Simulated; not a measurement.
A plane-wave DFT run (scalar-relativistic PAW potentials unless the input names others): input and command.

```yaml
crystal:
  lattice:
    - [3.6802649873, 0.0, 0.0]
    - [0.0, 3.6802649873, 0.0]
    - [0.0, 0.0, 10.7503395395]
  atoms:
    - { symbol: Zn, position: [0.0, 0.0815158694, 0.0] }
    - { symbol: Zn, position: [0.5, 0.4184841306, 0.5] }
    - { symbol: Cl, position: [0.0, 0.57532168, 0.1267098171] }
    - { symbol: Cl, position: [0.0, 0.4364549244, 0.6267098171] }
    - { symbol: Cl, position: [0.5, -0.07532168, 0.3732901829] }
    - { symbol: Cl, position: [0.5, 0.0635450756, 0.8732901829] }
basis:
  ecutwfc: 420
kpoints:
  mp_grid: { grid: [6, 6, 2] }
hamiltonian:
  xc: pbe
  dispersion: d3bj
scf:
  occupations: { method: gaussian, width: 0.05 }
  lower_state_search: light
output:
  forces: true
  eigenvalues: true
  stress: true
```

```bash
dft run input.yaml --threads 2 --pin off --max-ram 5120MiB --backend cpu --events-out ev --progress --plain --runs-dir out
```

Abridged log:
```
Basis set: ecut = 420 eV, 2843 PW (Γ), exchange–correlation on 50×50×144 points (8 copies of the dense FFT grid, shifted against one another)
Bands: 32, of which v1, the nominal top of the filled ones, is band 26 counted from 1 (25 counted from 0)
Symmetry: 4 space group operations
k-points: 32 of 72
SCF iter   1: F=—  HF=-10964.057390 eV  |F-HF|=—  |Δ(HF+E_count)|=         —  Δρ=6.57e-4  dr2=1.43e-3  ethr=1.77e-3  ⟨swp⟩=7.0  Hψ=4704  notcnv=0
SCF iter   2: F=—  HF=-10964.058090 eV  |F-HF|=—  |Δ(HF+E_count)|=   7.01e-4  Δρ=3.26e-4  dr2=1.37e-4  ethr=2.75e-6  ⟨swp⟩=2.4  Hψ=2206  notcnv=0
SCF iter   3: F=—  HF=-10964.058109 eV  |F-HF|=—  |Δ(HF+E_count)|=   1.81e-5  Δρ=1.43e-4  dr2=3.38e-5  ethr=2.64e-7  ⟨swp⟩=3.0  Hψ=1953  notcnv=0
automatic band count: iteration 3 solves 31 bands in place of 32: the levels show a gap, and the empty bands left out lie too high to hold charge; the band table lists the bands solved (type scf.n_extra_bands for more)
SCF iter   4: F=—  HF=-10964.058159 eV  |F-HF|=—  |Δ(HF+E_count)|=   5.00e-5  Δρ=6.41e-5  dr2=3.89e-6  ethr=6.50e-8  ⟨swp⟩=2.0  Hψ=1669  notcnv=0
SCF iter   5: F=—  HF=-10964.058158 eV  |F-HF|=—  |Δ(HF+E_count)|=   5.57e-7  Δρ=2.11e-5  dr2=1.05e-6  ethr=7.48e-9  ⟨swp⟩=2.0  Hψ=1494  notcnv=0
SCF iter   6: F=-10964.058159 eV  HF=-10964.058159 eV  |F-HF|=5.24e-8  |Δ(HF+E_count)|=   8.29e-7  Δρ=5.02e-6  dr2=6.50e-8  ethr=1.92e-10  ⟨swp⟩=6.0  Hψ=4563  notcnv=0
SCF 1 converged in 6 iterations: F = -10964.058159 eV  dr2 = 6.50e-8
SCF converged after 6 iterations
Free energy (F): -10964.058159 eV
Harris-Foulkes:  -10964.058159 eV  (|F-HF|=5.24e-8)
Internal energy: -10964.058159 eV  (E = F + TS)
E sigma→0 (E₀):  -10964.058159 eV
Fermi energy:    3.802069 eV
  E_disp       = -1.218589  (pairwise vdW)
--- Forces (eV/Å), atoms counted from 1 ---
  atom   1  Zn     0.00000000    -0.08660327    -0.01945667
  atom   2  Zn     0.00000000     0.08660327     0.01945667
  atom   3  Cl     0.00000000    -0.03161703    -0.05855496
  atom   4  Cl     0.00000000     0.02997852    -0.04678771
  atom   5  Cl     0.00000000     0.03161703     0.05855496
  atom   6  Cl     0.00000000    -0.02997852     0.04678771
--- Stress (GPa, compression-positive) ---
        0.098638       0.000000       0.000000
        0.000000      -0.053361       0.212620
        0.000000       0.212621       0.368043
  P = ⅓ Tr σ = 0.1378 GPa (1.378 kbar)
```

Apart from outputs and empty bands, the input differs from a reference run on usual settings in scf.lower_state_search: not typed → "light". The reference, at the same geometry (not necessarily relaxed), gave pressure 0.14 GPa, largest force 0.089 eV/Å, gap on the mesh 3.79 eV. This run converged in 6 SCF iterations (reference: 6) with an energy at zero smearing within 0.01 meV/atom of the reference's, pressure 0.14 GPa, largest force 0.089 eV/Å, gap on the mesh 3.79 eV.

It took 4.2 s on 2 threads of Arm Neoverse V1, with other jobs on the host, peak memory 0.43 GiB.